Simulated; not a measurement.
Th3N4:

```xyz
7
Lattice="1.9375 1.1186 9.1300 -1.9375 1.1186 9.1300 0.0000 -2.2372 9.1300" Properties=species:S:1:pos:R:3 pbc="T T T"
Th    0.0000    0.0000   21.3067
Th    0.0000    0.0000    6.0833
Th    0.0000    0.0000    0.0000
N     0.0000    0.0000   23.7745
N     0.0000    0.0000    3.6155
N     0.0000    0.0000   17.0749
N     0.0000    0.0000   10.3151
```

| Item | Value |
| --- | --- |
| Program | unnamed code |
| Task | single point |
| Functional | PBE |
| Potentials or basis | built-in PAW |
| Cutoff | 420 eV (not typed: the program's choice for these potentials) |
| k mesh | 8 × 8 × 8 |
| Occupations | fermi-dirac, width 0.05 eV |
| Spin | no spin polarisation |

On this cell: pressure 0.8 GPa; largest force 0.123 eV/Å; band gap on the k mesh 1.54 eV, indirect (least direct gap 1.92 eV).

The same run follows on a disturbed copy (atoms moved at random, drawn with an rms of 0.05 Å):

```xyz
7
Lattice="1.9375 1.1186 9.1300 -1.9375 1.1186 9.1300 0.0000 -2.2372 9.1300" Properties=species:S:1:pos:R:3 pbc="T T T"
Th    0.0215    0.0080   21.3182
Th    0.0066    0.0024    6.1144
Th    0.0284   -0.0642    0.0382
N     0.0236    0.0104   23.7779
N    -0.0402    0.0055    3.6246
N     0.0204    0.0035   17.0632
N    -0.0372    0.0057   10.2938
```

Problem. What changes?

Solution. The energy moves by +6.4 meV/atom; pressure 0.8 GPa; largest force 0.582 eV/Å; band gap on the k mesh 1.41 eV, indirect (least direct gap 1.88 eV).

Forces in eV/Å, atoms in the order of the input:
```
Th  -0.429 -0.041  0.318
Th   0.095  0.013 -0.076
Th  -0.167  0.288 -0.391
N   -0.208 -0.062 -0.130
N    0.578 -0.012 -0.067
N   -0.060 -0.064  0.023
N    0.191 -0.122  0.323
```

Stress tensor (GPa, compression positive):
```
 0.92 -1.20  0.57
-1.20  1.00 -0.01
 0.57 -0.01  0.51
```

Caveats: spin-orbit coupling is left out, which moves the levels of the heavy elements.

A k mesh can miss the band edges.

Cost: of two timed runs behind this (PBE single point; inputs of 7 atoms), the shorter took 6.7 s of wall time and the longer 29 s, on 4 threads of Arm Neoverse V1. Launch command: `dft run input.yaml --threads 4 --pin off --max-ram 10240MiB --backend cpu --events-out ev --progress --plain --runs-dir out`. The hosts were shared with other jobs. The program was a development build.
